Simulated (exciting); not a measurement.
Here is an exciting sodium calculation.

The input input.xml:

```xml
<input>
  <title>HoBi</title>
  <structure speciespath="./" tshift="false" cartesian="true">
    <crystal scale="1">
      <basevect>7.337848115897 0.000000000000 0.000000000000</basevect>
      <basevect>0.000000000000 7.337848115897 0.000000000000</basevect>
      <basevect>0.000000000000 0.000000000000 7.337848115897</basevect>
    </crystal>
    <species speciesfile="Bi.xml" rmt="2.3">
      <atom coord="3.668924057948 3.668924057948 3.668924057948" bfcmt="0 0 0"/>
    </species>
    <species speciesfile="Ho.xml" rmt="2.3">
      <atom coord="0.000000000000 0.000000000000 0.000000000000" bfcmt="0 0 -8"/>
    </species>
  </structure>
  <groundstate do="fromscratch" ngridk="5 5 5" rgkmax="8.5" gmaxvr="14" lmaxapw="10" lmaxmat="10" lmaxvr="8" stype="Methfessel-Paxton 1" swidth="0.00036749" nempty="26" ValenceRelativity="iora*" epsengy="1e-05" epspot="1e-05" maxscl="90" outputlevel="normal">
    <libxc exchange="XC_GGA_X_HTBS" correlation="XC_GGA_C_PBE"/>
    <spin reducebf="0.5"/>
  </groundstate>
  <properties>
    <chargedensityplot>
      <plot3d>
        <box grid="20 20 20">
          <origin coord="0 0 0"/>
          <point coord="1 0 0"/>
          <point coord="0 1 0"/>
          <point coord="0 0 1"/>
        </box>
      </plot3d>
    </chargedensityplot>
    <elfplot>
      <plot3d>
        <box grid="20 20 20">
          <origin coord="0 0 0"/>
          <point coord="1 0 0"/>
          <point coord="0 1 0"/>
          <point coord="0 0 1"/>
        </box>
      </plot3d>
    </elfplot>
    <exccplot>
      <plot3d>
        <box grid="20 20 20">
          <origin coord="0 0 0"/>
          <point coord="1 0 0"/>
          <point coord="0 1 0"/>
          <point coord="0 0 1"/>
        </box>
      </plot3d>
    </exccplot>
  </properties>
</input>
```

Potentials or basis: all-electron LAPW+lo, shipped species files, valence relativity iora*.

Command:

```console
$ OMP_NUM_THREADS=1 exciting_smp
```

(1) What does it give for the band gap on the k mesh?

(2) What does it give for the net moment?

Results:

(1) none (metal or under the smearing width).

(2) 3.30 μB per cell.

Caveat: the magnetic or orbital state may not be the lowest; spin-orbit coupling is left out, which moves the levels of the heavy elements; without U or exact exchange the f levels are misplaced, which can close gaps and shift moments and volumes.

Time and hardware: the exciting run behind this (2 atoms in its input) took 4.4 min (wall time) on one thread of Intel Xeon Platinum 8488C (Sapphire Rapids). The host was shared with other jobs.
